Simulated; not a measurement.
**Na (P6_3/mmc) as a metal**

```
CELL_PARAMETERS angstrom
3.77237 0.00000 0.00000
-1.88619 3.26697 0.00000
0.00000 0.00000 6.12215
ATOMIC_POSITIONS crystal
Na 0.33333 0.66667 0.25000
Na 0.66667 0.33333 0.75000
```

The conventional cell has a = 3.772 Å, b = 3.772 Å, c = 6.122 Å, α = 90.00°, β = 90.00°, γ = 120.00°. Na (atom 1) is surrounded by 12 Na at 3.76 to 3.77 Å.

Computed, not measured; unless marked otherwise by r²SCAN, all-electron LAPW, scalar-relativistic. k mesh 12×12×8, fine mesh 16×16×12, Fermi-Dirac smearing of 0.050 eV, basis error target 1 meV/atom. The cell was relaxed by PAW under this functional. The structure is one entry of a database and needn't be the stable phase.

Levels and slopes are solved on a 16×16×12 mesh, and each state is taken as quadratic over its cell.

Question: What is the density of states at the Fermi level, and which bare Sommerfeld coefficient follows?

Answer: N(E_F) = 0.436 states/eV/atom (both spins), so γ = (π²/3) k_B² N(E_F) = 1.03 mJ/(mol-atom K²) without electron-phonon or spin-fluctuation enhancement.

Question: What Drude plasma energy and σ/τ do the band velocities give?

Answer: (ħω_p,α)² = (e²/ε₀VN_k) Σ_nkσ (∂E/∂k_α)² δ(E − E_F) gives ħω_p = (6.10, 6.10, 5.95) eV along x, y, z, and σ/τ = ε₀ω_p² = 7.61×10²⁰ Ω⁻¹m⁻¹s⁻¹ along x. Weighted by the density of states, the mean Fermi speed is 1.1×10⁶ m/s; the surface has an area of 10.3 Å⁻² for each spin direction.

Question: Which bands cross the Fermi level, and what do they carry?

Answer: 

```csv
band,filled part,N (states/eV/cell),speed (10⁶ m/s),5th to 95th percentile,area (Å⁻²),filling
1,0.75,0.469,1.1,0.90 to 1.33,5.58,partly filled
2,0.25,0.402,1.09,0.92 to 1.22,4.75,partly filled
```

Question: Map the plane k₃ = 0 of the mesh: how many bands lie under the Fermi level at each point, counted from the least on the plane?

Answer: k₁ runs to the right and k₂ upwards, each from −½ to ½ with 0 in the middle (the axes needn't be at right angles):
```
1111111111000000
1111111111100000
1111111111110000
1111111111111000
1111111111111100
1111111111111110
1111111111111111
0111111111111111
1111111111111111
1011111111111111
1001111111111111
1000111111111111
1000011111111111
1000001111111111
1000000111111111
0111111101111111
```

Question: On PAW files the program sums the optical response inside the mesh cells, interband lines and its own Drude term. Where does ε₁ rise through zero (a sharp plasmon if ε₂ is small there), and how much light is reflected?

Answer: 

- Fine mesh: 16, 16, 12
- Window top: 30 eV
- Line width: 0.15 eV
- Drude damping: 0.03 eV
- ε₁ rises through zero at x: 5.98 eV
- ε₂ there x: 0.03
- ε₁ rises through zero at z: 5.97 eV
- ε₂ there z: 0.04
- Plasma energy (x, y, z): 6.092, 6.092, 6.113 eV
- Reflectivity at 1 eV, x-polarised: 0.9856
- Reflectivity at 2 eV, x-polarised: 0.983
- Reflectivity at 3 eV, x-polarised: 0.9738

The plasma energy here is the program's own sum at the run's smearing; it differs from the value above by up to 3 %, through mesh and smearing.

Question: What does PAW give for the same cell?

Answer: N(E_F) = 0.436 states/eV/atom and ħω_p,x = 6.10 eV.

Known limits: these sums move with the mesh, by several per cent and more for small sheets; frozen-core PAW files fitted under PBE, their cores solved anew for the functional of the run.

Timing: of two timed runs behind this (r2SCAN band structure; inputs of 2 atoms), the shorter took 1.7 min of wall time and the longer 15 min, on one thread of Arm Neoverse V2. Launch command: `dft run input.yaml --threads 1 --pin off --max-ram 3072MiB --backend cpu --events-out ev --progress --plain --runs-dir out`. The hosts were shared, and the program was a development build.
